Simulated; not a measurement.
# Which way does Na2S + Li2Se ⇌ Na2Se + Li2S run?

Plane-wave DFT with scalar-relativistic PAW potentials, cutoff 420 eV, Γ-centred meshes chosen by cell and gap, Gaussian smearing with energies taken to zero width. Every cell was relaxed (cell and atoms) in a run of its own, within the symmetry of its start. Functional: PBE.

Total energies hold large constants for each element; a whole number of eV per atom of each element is taken off below, which cancels in a balanced reaction.

```tsv
compound	lowest structure computed	structures tried	V (Å³/atom)	gap on mesh (eV)	E (eV per formula unit, common shift removed)
Na2S	Fm-3m	3	23.60	2.45	-4.1430
Li2Se	Fm-3m	2	18.06	2.98	-3.2661
Na2Se	Fm-3m	2	26.75	2.02	-4.1302
Li2S	Fm-3m	2	15.48	3.39	-3.5063
```

Task: Work out the reaction energy at 0 K.

Result: ΔE = E(Na2Se) + E(Li2S) − E(Na2S) − E(Li2Se) = -0.227 eV, or -22 kJ per mole of reaction (-38 meV/atom). The right side is lower: Na takes Se and Li takes S. The smaller cation ends with the smaller anion, the pairing that gives the greater sum of ionic lattice energies, which go as 1/(r₊ + r₋). All four are computed as solids; where they are solids at ordinary conditions entropy changes little. A lower structure that wasn't tried would shift the value, and mixed crystals may lie lower than either side.

Cost: 4 timed runs behind this (PBE cell relaxation; inputs of 3 atoms) took 1.2 to 9 s of wall time each, on 1 to 4 threads of various Arm Neoverse and Intel Xeon processors. Launch command of the longest: `dft run input.yaml --threads 1 --pin off --max-ram 2560MiB --backend cpu --events-out ev --progress --plain --runs-dir out`. The hosts were shared, and the program was a development build.
